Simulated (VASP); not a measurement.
Wanted: the native input for a VASP 6.6.1 run.

- Task: single point
- Functional: PBE
- Potentials or basis: VASP PAW PBE potentials, release 64 (Ca_sv, F)
- Cutoff: 520 eV
- k mesh: 6 × 6 × 8
- Occupations: gaussian, width 0.05 eV
- Spin: no spin polarisation
- Dipole correction: no
- Further INCAR settings: ALGO = Fast; EDIFF = 1e-06; NBANDS = 19

The structure of CaF2 lies in POSCAR:

```
CaF2
1.0
    3.7495730000      0.0140608987      0.0000000000
    0.0140608987      3.7495730000      0.0000000000
    0.0000000000      0.0000000000      3.0228940000
Ca F
1 2
Direct
    0.0000000000      0.0000000000      0.5000000000
    0.0000000000      0.5000000000      0.0000000000
    0.5000000000      0.0000000000      0.0000000000
```

The cell comes from a database or a generator and needn't be the stable form of this composition.

The cell isn't the ideal one: strain +0.0075 x Voigt [0, 0, 0, 0, 0, 1], atoms carried along.

The input as run:

INCAR

```
SYSTEM = CaF2
PREC = Accurate ; ENCUT = 520
EDIFF = 1E-6 ; ISMEAR = 0
SIGMA = 0.05 ; LREAL = .FALSE.
LASPH = .TRUE. ; NELM = 100
ALGO = Fast ; ISIF = 2
LWAVE = .FALSE. ; LCHARG = .TRUE.
GGA = PE ; LELF = .TRUE.
LVHAR = .TRUE. ; NBANDS = 19
```

KPOINTS

```
regular mesh
0
G
  6 6 8
  0 0 0
```

Potentials or basis: VASP PAW PBE potentials, release 64 (Ca_sv, F).

Command:

```sh
$ cat potpaw_PBE.64/Ca_sv/POTCAR potpaw_PBE.64/F/POTCAR > POTCAR
$ mpirun -np 1 vasp_std > vasp.out
```

Results of the run:

```
Pressure               : 0.0 GPa
Band gap on the k mesh : 5.14 eV, indirect (least direct gap 5.71 eV)
```

Wall time 28 s on 1 thread of Intel(R) Xeon(R) 6975P-C (Granite Rapids), on a shared host, peak memory 0.16 GiB.
